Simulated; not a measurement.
InTe:

```
Te In
1.0
     0.00000    3.08000    3.08000
     3.08000    0.00000    3.08000
     3.08000    3.08000    0.00000
Te In
1 1
Direct
  0.50000 0.50000 0.50000
  0.00000 0.00000 0.00000
```

| Item | Value |
| --- | --- |
| Program | unnamed code |
| Task | relaxation of cell and atoms |
| Functional | PBEsol |
| Dispersion | D3(BJ) |
| Potentials or basis | all-electron LAPW, scalar-relativistic |
| Basis error allowed | 0.001 eV/atom |
| k mesh | 8 × 8 × 8 |
| Occupations | fermi-dirac, width 0.05 eV |
| Spin | no spin polarisation |

At the start: volume 29.22 Å³/atom.

Q: Where does the relaxation end?

A: Over 5 steps the energy falls by 7.8 meV/atom and the volume is 28.04 Å³/atom (-4.0 %); space group Fm-3m (No. 225, to 0.05 Å).

Step by step:
| step | energy change (eV) | largest force (eV/Å) | volume (Å³) |
| --- | --- | --- | --- |
| 1 | 0.0000 | 0.0000 | 58.44 |
| 2 | -0.0127 | 0.0000 | 55.13 |
| 3 | -0.0155 | 0.0000 | 56.17 |
| 4 | -0.0155 | 0.0000 | 56.08 |
| 5 | -0.0155 | 0.0000 | 56.08 |

Final structure:
```xyz
2
Lattice="0.0000 3.0381 3.0381 3.0381 0.0000 3.0381 3.0381 3.0381 0.0000" Properties=species:S:1:pos:R:3 pbc="T T T"
Te    3.0381    3.0381    3.0381
In    0.0000    0.0000    0.0000
```

Cost: the PBEsol+D3(BJ) cell relaxation behind this (2 atoms in its input) needed 29 s (wall time) on one thread of Intel Xeon Platinum 8375C (Ice Lake), with a peak memory of 0.37 GiB. The command was `dft run input.yaml --threads 1 --pin off --max-ram 3072MiB --backend cpu --events-out ev --progress --plain --runs-dir out`. The host was shared, and the program was a development build.
